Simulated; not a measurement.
# Moment against volume in TlCrSe2 (R3m)

The reference geometry is a structure from the Materials Project; nothing is relaxed.

The runs share PBEsol, 10×10×10 k mesh, Fermi–Dirac smearing of 0.05 eV. PAW means the program on its default frozen-core files; LAPW is all-electron LAPW. Site moments are integrated in spheres about the atoms, whose radii differ between the methods.

The reference run was typed so:

```yaml
crystal:
  lattice:
    - [1.6602258844, 0.9585318613, 9.5372227371]
    - [-1.6602258844, 0.9585318613, 9.5372227371]
    - [0.0, -1.9170637226, 9.5372227371]
  atoms:
    - { symbol: Cr, position: [0.003901, 0.003901, 0.003901], spin: 3.0 }
    - { symbol: Tl, position: [0.837329, 0.837329, 0.837329] }
    - { symbol: Se, position: [0.617193, 0.617193, 0.617193] }
    - { symbol: Se, position: [0.723577, 0.723577, 0.723577] }
magnetization:
  spin_polarized: true
kpoints:
  mp_grid: { grid: [10, 10, 10] }
scf:
  occupations: { method: fermi_dirac, width: 0.05 }
hamiltonian:
  xc: pbesol
  pseudopotentials: { kind: paw }
output:
  forces: true
  stress: true
  eigenvalues: true
  populations: true
```

Command: `dft run input.yaml --threads 2 --pin off --max-ram 6144MiB --backend cpu --events-out ev --progress --plain --runs-dir out`

The input for «volume scaled by 0.95» by LAPW differs from it in these lines, output keys apart:

```diff
-    - [1.6602258844, 0.9585318613, 9.5372227371]
-    - [-1.6602258844, 0.9585318613, 9.5372227371]
-    - [0.0, -1.9170637226, 9.5372227371]
+    - [1.6320810255, 0.9422824194, 9.37554366]
+    - [-1.6320810255, 0.9422824194, 9.37554366]
+    - [0.0, -1.8845648388, 9.37554366]
-  pseudopotentials: { kind: paw }
+  pseudopotentials: { kind: all_electron, lapw: { basis_error: 0.001 } }
```

The cell shown is scaled evenly to other volumes, and every spin-polarised run starts from the same moments.

The search for lower states is left at its default.

Q: Over V/V₀ from 0.72 to 1.18, do the moments collapse, and if so where?

A: The moments are gone at V/V₀ = 0.72 (42 GPa), and present from 0.8 (21 GPa) upwards, where the largest is 0.32 μB at first. Between V/V₀ = 1.1 and 1.05 the largest moment drops from 2.43 to 0.42 μB.
```tsv
V/V₀	Å³/atom	M PAW (μB/cell)	M LAPW (μB/cell)	largest site moment, PAW (μB)	P PAW (GPa)	P LAPW (GPa)	F − F(unpolarised), PAW (meV/atom)
0.72	16.39	0.04	0.07	0.03	42.3	42.3	0
0.8	18.21	0.33	–	0.32	20.6	–	-1
0.85	19.35	0.34	–	0.35	11.5	–	-2
0.9	20.49	0.34	–	0.37	4.8	–	-2
0.95	21.63	0.34	0.34	0.39	-0.2	-0.2	-3
1	22.77	0.34	0.34	0.41	-4.0	-3.9	-4
1.05	23.90	0.35	–	0.42	-6.7	–	-4
1.1	25.04	2.41	–	2.43	-3.9	–	-11
1.18	26.86	2.44	2.44	2.59	-6.5	-6.5	-65
```

The PAW files were made with PBE; the program remakes their cores once for the run's functional and then keeps them frozen.  Spin–orbit coupling is left out although heavy atoms are present. The magnetic state is the one that this cell and start allow. It needn't be the compound's measured order, which may need a larger cell or be absent.

Run times: 22 timed runs behind this (inputs of 4 atoms) needed 8.1 s to 7.7 min of wall time each (median 34 s), on 2 threads of Intel Xeon Platinum 8488C (Sapphire Rapids). The hosts were shared, so the times are rough. The program was a development build.
